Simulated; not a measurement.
# Compressing NaHg$_{3}$: a fit and a missing row

NaHg$_{3}$, Fm-3m, a = 7.479 Å. The structure is a Materials Project entry; whether it is the stable form wasn't checked. The program: PBE, PAW, 420 eV, Γ-centred 10×10×10 mesh on 4 atoms, Gaussian smearing 0.10 eV; no spin polarisation. Symmetry fixes shape and atoms, so the cell is only scaled; pressure is positive in compression.

```tsv
V (Å³/atom)	P (GPa)
23.012	?
23.796	2.36
24.581	1.44
25.365	0.65
26.150	-0.01
26.934	-0.53
27.719	-0.88
28.765	-1.24
```

Problem. Take V0 = 26.150 Å³/atom, count pressures from its P0 = -0.01 GPa, fit the third-order Birch–Murnaghan form to the other rows, and predict the missing pressure.

Solution. With the Eulerian strain f = ½[(V0/V)^(2/3) − 1] and y = (P − P0)/[3f(1 + 2f)^(5/2)], the form is the line y = B0 + 1.5 B0 (B0′ − 4) f. Rows (f, y): 0.03245, 20.80; 0.02106, 20.70; 0.01026, 20.38; -0.00975, 18.67; -0.01905, 16.78; -0.03078, 15.61. Means f = 0.0006983, y = 18.823; Σ(Δf)² = 0.003004, ΣΔfΔy = 0.2590; the slope is their ratio. y = 18.76 + 86.20 f GPa, so B0 = 18.8 GPa and B0′ = 4 + 2 × (86.20)/(3 × 18.76) = 7.06. At V = 23.012, f = 0.04448, y = 22.594 and P = 3.72 GPa. The run gave 3.53 GPa, so the fit is 0.19 GPa too high, 4 % of the span of the series, against an rms of 0.04 GPa on the fitted rows. The row lies outside the fitted range. A fourth-order term fitted to the same rows gives P = 3.39 GPa at this row's volume (the line 3.72, the run 3.53), which recovers part of the miss.

Spin–orbit coupling is left out, which can shift energies with elements as heavy as these.

Cost: 8 runs of about 1.9 core-minutes in all, on Arm Neoverse V1 (shared hosts).